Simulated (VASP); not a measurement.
Here is a VASP 6.6.1 calculation.

File INCAR:

```
SYSTEM = LaPt5
  ALGO = Fast
  EDIFF = 1E-7
  ENCUT = 520
  GGA = PS
  ISIF = 2
  ISMEAR = 0
  LASPH = .True.
  LCHARG = .False.
  LREAL = .False.
  LWAVE = .False.
  NBANDS = 40
  NELM = 100
  PREC = Accurate
  SIGMA = 0.1
```

KPOINTS

```
k-points
0
Gamma
  9 9 8
  0 0 0
```

POSCAR

```
LaPt5
1.0
    5.3808649401      0.0000000000      0.0000000000
   -2.6904324700      4.6599657324      0.0000000000
    0.0000000000      0.0000000000      4.3733702877
La Pt
1 5
Direct
    0.0000000000      0.0000000000      0.0000000000
    0.3333333333      0.6666666667      0.0000000000
    0.6666666667      0.3333333333      0.0000000000
    0.5000000000      0.0000000000      0.5000000000
    0.5000000000      0.5000000000      0.5000000000
    0.0000000000      0.5000000000      0.5000000000
```

Potentials or basis: VASP PAW PBE potentials, release 64 (La, Pt).

Launch:

```console
$ cat potpaw_PBE.64/La/POTCAR potpaw_PBE.64/Pt/POTCAR > POTCAR
$ mpirun -np 1 vasp_std > vasp.out
```

**Question.** What does it give for the pressure?

**Answer.** -0.3 GPa.

**Question.** Predict the band gap on the k mesh.

**Answer.** None (metal or under the smearing width).

Caveat: the PAW data sets were made with another functional, which shifts forces and pressure a little. The run has no spin-orbit coupling, so splittings on La, Pt are missing.

Time and hardware: the PBEsol single point behind this (6 atoms in its input) needed 16 min (wall time) on one MPI rank of Intel Xeon Platinum 8488C (Sapphire Rapids). The host was shared with other jobs, which can slow a run.
